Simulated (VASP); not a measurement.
Crystal: CsGeBr3.

```
Cs Ge Br
1.0
     5.53333    0.00000    0.00000
     0.00000    5.53333    0.00000
     0.00000    0.00000    5.53333
Cs Ge Br
1 1 3
Direct
  0.00000 0.00000 0.00000
  0.50000 0.50000 0.50000
  0.50000 0.50000 0.00000
  0.50000 0.00000 0.50000
  0.00000 0.50000 0.50000
```

The cell comes from a database or a generator and needn't be the stable form of this composition.

Base run:

| Item | Value |
| --- | --- |
| Program | VASP 6.6.1 |
| Functional | revPBE |
| Potentials or basis | VASP PAW PBE potentials, release 64 (Cs_sv, Ge_d, Br) |
| Cutoff | 520 eV |
| k mesh | 3 × 3 × 3 |
| Occupations | fermi-dirac, width 0.01 eV |
| Spin | no spin polarisation |

Its results: band gap on the k mesh 3.57 eV, direct; pressure 1.7 GPa.

**Question.** The run is repeated on the same cell with these changes: functional from revPBE to PBEsol; further incar settings from ALGO = Normal; EDIFF = 1e-06; NBANDS = 30 to ALGO = Fast; EDIFF = 1e-06; NBANDS = 30. What comes out?

**Answer.** Band gap on the k mesh 3.54 eV, direct; pressure -1.3 GPa.

Caveats: the PAW data sets were made with another functional, which shifts forces and pressure a little; spin-orbit coupling is left out, which moves the levels of the heavy elements; an odd mesh through Γ misses points on the zone boundary, where band edges often lie.

Wall-clock times with 5 atoms in the input: revPBE single point, 27 s; PBEsol single point, 37 s. They ran on one MPI rank of Intel Xeon Platinum 8559C (Emerald Rapids). Launch command: `mpirun -np 1 vasp_std > vasp.out`. Each time covers all that its run computed. The hosts were shared with other jobs, which can slow a run.
